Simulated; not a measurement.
EuAl4:

```
CELL_PARAMETERS angstrom
-2.16794 2.16794 5.59596
2.16794 -2.16794 5.59596
2.16794 2.16794 -5.59596
ATOMIC_POSITIONS crystal
Eu 0.00000 0.00000 0.00000
Al 0.38578 0.38578 0.00000
Al 0.61422 0.61422 0.00000
Al 0.25000 0.75000 0.50000
Al 0.75000 0.25000 0.50000
```

The cell is a database's computed one.

Base run:

- Program: an electronic-structure code
- Functional: PBEsol
- Potentials or basis: built-in PAW
- Cutoff: 420 eV
- Density cutoff: 1680 eV
- k mesh: 9 × 9 × 9
- Occupations: fermi-dirac, width 0.05 eV
- Spin: collinear spin, ferromagnetic start
- Starting moments: [7.0, 0.0, 0.0, 0.0, 0.0] μB

Its results: band gap on the k mesh none (metal or under the smearing width); pressure -1.6 GPa; net moment 6.95 μB per cell; site moments Eu +6.76; Al -0.01 μB; largest force 0.149 eV/Å.

Question: The run is repeated on the same cell with these changes: functional from PBEsol to r2SCAN; cutoff from 420 eV to 500 eV; density cutoff from 1680 eV to 2000 eV. What comes out?

Answer: Band gap on the k mesh none (metal or under the smearing width); pressure -0.1 GPa; net moment 7.05 μB per cell; site moments Eu +6.86; Al -0.02, -0.03 μB; largest force 0.043 eV/Å.

Caveats: spin-orbit coupling is left out, which moves the levels of the heavy elements; without U or exact exchange the f levels are misplaced, which can close gaps and shift moments and volumes; the PAW data sets come from PBE, with cores solved anew for the run's functional, which leaves a small shift of forces and pressure; the density of states is complete only up to the lowest level of the last band computed; the magnetic or orbital state may not be the lowest (some runs).

Not every run made on this cell is shown here.

Of two timed runs behind this (inputs of 5 atoms), the shorter took 49 s of wall time and the longer 2 min, on 2 threads of Arm Neoverse V2. Launch command: `dft run input.yaml --threads 2 --pin off --max-ram 5632MiB --backend cpu --events-out ev --progress --plain --runs-dir out`. The hosts were shared, so the times are rough. The program was a development build.
